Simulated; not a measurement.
Defect calculation, host WS₂

Level of theory: DFT PBE+D3(BJ), scalar-relativistic, plane waves, PAW. Settings: 420 eV cutoff, 2×2×2 k-mesh, Gaussian smearing of 0.01 eV, collinear spin.

Host crystal, relaxed:

```
CELL_PARAMETERS angstrom
3.15972 0.00000 0.00000
-1.57986 2.73639 0.00000
0.00000 0.00000 16.93947
ATOMIC_POSITIONS crystal
W 0.33333 0.66667 0.00000
S 0.66667 0.33333 0.90696
S 0.66667 0.33333 0.09304
```

Supercell of 48 atoms, rows in host cell vectors: 0 -4 0; 4 4 0; 0 0 1. Atoms relax at the host's cell, keeping the symmetry that the supercell leaves at the site. The cell is small, so energies carry finite-size errors of tenths of an eV. The host's Kohn–Sham gap is 1.92 eV. Atoms are taken from and returned to the elements' standard states.

Spin-orbit coupling is left out, which matters for the bands and energies of heavy elements. Starting moments were lost in some runs.

The defect is a foreign atom on a W site at (0.333, 0.667, 0.000) of the host cell.

| charge | E_f at the valence band top (eV) | moment (μB) | largest move (Å) | atoms near the site |
| --- | --- | --- | --- | --- |
| 0 | 2.00 | 1.00 | 0.02 | 6 S at 2.39 Å |

(1) Which element is it? Judge by the nearest distance in charge 0 and covalent radii.
A. Re
B. Ta
C. Sc
D. S
E. B

## Answers

(1) A. The nearest neighbour is S at 2.39 Å, and the summed covalent radii with S are 1.89 Å for B, 2.56 Å for Re, 2.10 Å for S, 2.75 Å for Sc, 2.75 Å for Ta, so Re fits best. Bonds can miss such sums by a tenth of an ångström or more.

Wall-clock times with 48 atoms in the input, where recorded: PBE+D3(BJ) single point, 46 s on 4 threads of AMD EPYC 7B13 (Zen 3); PBE+D3(BJ) relaxation (3 runs), 4.9 to 5.4 min each on 4 threads of Intel Xeon 6975P-C (Granite Rapids). The times give a sense of scale, and aren't a controlled comparison. The machines were shared with other jobs. The program was a development build.
